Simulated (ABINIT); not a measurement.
Input of an ABINIT 10.8.3 (patched build) run:

Contents of run.abi:

```
pp_dirpath "./"
pseudos "Y.GGA_PBE-JTH.xml, C.GGA_PBE-JTH.xml"

acell 3*1.0
rprim
    -3.4743559664     3.4743559664     5.8470016022
     3.4743559664    -3.4743559664     5.8470016022
     3.4743559664     3.4743559664    -5.8470016022
ntypat 2
znucl 39 6
natom 3
typat 1 2 2
xred
     0.0029020000    -0.0127400000    -0.0039200000
     0.6105940000     0.6082500000    -0.0012950000
     0.3841260000     0.3866540000    -0.0049550000
chkprim 0
chksymtnons 0
tolsym 1.0e-6

ecut 517.016339 eV
pawecutdg 38.0
pawovlp 30

kptopt 1
ngkpt 10 10 10
nshiftk 1
shiftk 0.0 0.0 0.0

ixc 11

nband 14
occopt 3
tsmear 0.00183747

nstep 100
tolvrs 1.0e-9

iomode 3
prtwf 0
prtden 0
prteig 0
prtebands 0
enunit 2
```

Potentials or basis: JTH PAW PBE v2.0.

Launch:

```bash
$ abinit run.abi > log 2>&1
```

(1) Estimate the largest force.

(2) Predict the pressure.

(3) Estimate the band gap on the k mesh.

Results:

(1) 3.582 eV/Å.

(2) -4.6 GPa.

(3) none (metal or under the smearing width).

Caveat: the atomic spheres overlap.

Run time: the PBE single point behind this (3 atoms in its input) needed 4.3 min (wall time) on one thread of Arm Neoverse V1. The host was shared with other jobs, which can slow a run.
